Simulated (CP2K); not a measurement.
The system is CuO.

```xyz
6
Lattice="4.1609 0.0000 0.0000 0.0000 4.1609 0.0000 0.0000 0.0000 3.8876" Properties=species:S:1:pos:R:3 pbc="T T T"
Cu    2.0805    0.0000    1.9438
Cu    0.0000    2.0805    1.9438
Cu    0.0000    0.0000    0.0000
O     0.0000    0.0000    1.9438
O     2.0805    0.0000    0.0000
O     0.0000    2.0805    0.0000
```

Measurements of this composition are mostly on another form, of space group No. 15.

Base run:

| Quantity | Value |
| --- | --- |
| Program | CP2K 2026.2 |
| Functional | PBE |
| Potentials or basis | GTH_POTENTIALS Cu GTH-PADE-q11, O GTH-PADE-q6; DZVP-MOLOPT-SR-GTH basis |
| Density cutoff | 8163 eV |
| k mesh | 7 × 7 × 7 |
| Occupations | fermi-dirac, width 0.05 eV |
| Spin | no spin polarisation |

Its results: band gap on the k mesh none (metal or under the smearing width); pressure 2.7 GPa.

Problem. The run is repeated on the same cell with these changes: potentials or basis from GTH_POTENTIALS Cu GTH-PADE-q11, O GTH-PADE-q6; DZVP-MOLOPT-SR-GTH basis to GTH_POTENTIALS Cu GTH-PBE-q11, O GTH-PBE-q6; DZVP-MOLOPT-SR-GTH basis; potentials from Cu GTH-PADE-q11 of GTH_POTENTIALS, O GTH-PADE-q6 of GTH_POTENTIALS to Cu GTH-PBE-q11 of GTH_POTENTIALS, O GTH-PBE-q6 of GTH_POTENTIALS. What comes out?

Solution. Band gap on the k mesh none (metal or under the smearing width); pressure 4.6 GPa.

Caveats: the basis of atomic orbitals isn't converged, which shifts pressures, moduli and gaps; an odd number of electrons without spin polarisation forces a metal; a magnetic or distorted state may lie lower; the run has no spin polarisation; semilocal functionals often make such compounds metallic where correlation or magnetic order opens a gap, which also shifts bond lengths; the potentials were made for another functional, which shifts forces and pressure (some runs).

Time and hardware: of two timed runs behind this (PBE band structure; inputs of 6 atoms), the shorter needed 69 s of wall time and the longer 74 s, on 2 MPI ranks of Arm Neoverse V2. Launch command: `OMP_NUM_THREADS=1 mpirun -n 2 cp2k.psmp -i cuo_bands.inp -o cuo_bands.out`. The hosts were shared, so the times are rough.
